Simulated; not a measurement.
# YIn3: under pressure

The task here is to estimate one member of a computed series from the others.

Program: an electronic-structure code. Level of theory: DFT PBEsol, scalar-relativistic, plane waves, PAW. These are calculated values, not measurements.

1 further run of the same task is left out (set aside as unsound or not needed).

**The system as given**

The structure is cubic, space group Pm-3m (No. 221). Conventional cell: a = 4.565 Å, b = 4.565 Å, c = 4.565 Å, α = 90.00°, β = 90.00°, γ = 90.00°. Y (site symmetry m-3m) is surrounded by 12 In at 3.23 Å. In (site symmetry 4/mmm) has 4 Y at 3.23 Å and 8 In at 3.23 Å in its first shell of neighbours.

Coordinates:

```xyz
4
Lattice="4.5649 0.0000 0.0000 0.0000 4.5649 0.0000 0.0000 0.0000 4.5649" Properties=species:S:1:pos:R:3 pbc="T T T"
Y     0.0000    0.0000    0.0000
In    0.0000    2.2824    2.2824
In    2.2824    0.0000    2.2824
In    2.2824    2.2824    0.0000
```

This cell was relaxed beforehand with the same method: volume 23.78 Å³/atom, gap on the mesh none (metal).

Set-up of the first run:

File input.yaml:

```yaml
crystal:
  lattice:
    - [4.6077076597, 0.0, 0.0]
    - [0.0, 4.6077076597, 0.0]
    - [0.0, 0.0, 4.6077076597]
  atoms:
    - { symbol: "Y", position: [0.0, 0.0, 0.0] }
    - { symbol: In, position: [0.0, 0.5, 0.5] }
    - { symbol: In, position: [0.5, 0.0, 0.5] }
    - { symbol: In, position: [0.5, 0.5, 0.0] }
basis:
  ecutwfc: 420
kpoints:
  mp_grid: { grid: [10, 10, 10] }
hamiltonian:
  xc: pbesol
scf:
  occupations: { method: gaussian, width: 0.1 }
output:
  forces: true
  stress: true
  eigenvalues: true
relax:
  adjacent_minimum: "off"
  f_tol: 0.008
  max_steps: 50
  cell: { stress_tol: 0.08, p_target: -3.0 }
```

Launch:

```
$ dft run input.yaml --threads 1 --pin off --max-ram 2560MiB --backend cpu --events-out ev --progress --plain --runs-dir out
```

Among the steps run: -3 GPa; Target pressure 3 GPa; 8 GPa; Target pressure 15 GPa; Target pressure 30 GPa; Target pressure 60 GPa.

One table of the session follows, with a row left open; its other results are not shown here.

It belongs to the step «Volume, cell and gap against pressure». Lengths are those of the vectors of the cell that was run:

```
P (GPa)  V (Å³/atom)  a (Å)  b (Å)  c (Å)  ΔH (eV/atom)
     -3        25.09  4.647  4.647  4.647        -0.457
      0        23.78  4.565  4.565  4.565         0.000
      3        22.77  4.500  4.500  4.500         0.435
      8            ?      ?      ?      ?             ?
     15        20.21  4.324  4.324  4.324         2.035
     30        18.32  4.185  4.185  4.185         3.831
     60        16.17  4.014  4.014  4.014         7.039
```

Estimate the missing values for P (GPa) = 8.

Worked estimate for «V (Å³/atom)». A straight line through the neighbours (3, 22.77) and (15, 20.21) gives 22.77 + (20.21 − 22.77) × (8 − 3) / (15 − 3) = 21.70; a parabola fitted to 4 rows on both sides gives 21.61.

As computed: V (Å³/atom): 21.50; a (Å): 4.414; b (Å): 4.414; c (Å): 4.414; ΔH (eV/atom): 1.125. In «V (Å³/atom)» the line misses by +0.20 and the parabola by +0.11.

ΔH is E + PV over the energy at zero pressure; a, b and c are the vectors of the computed cell. 

Limits of these values: Other structures may take over in this range; these runs cannot find them.

Time and hardware: 7 timed runs behind this (inputs of 4 atoms) needed 15 to 38 s of wall time each (median 18 s), on one thread of Arm Neoverse V1 or Intel Xeon 6975P-C (Granite Rapids). Among them: PBEsol cell relaxation, 38 s. The hosts were shared, so the times are rough. The program was a development build.
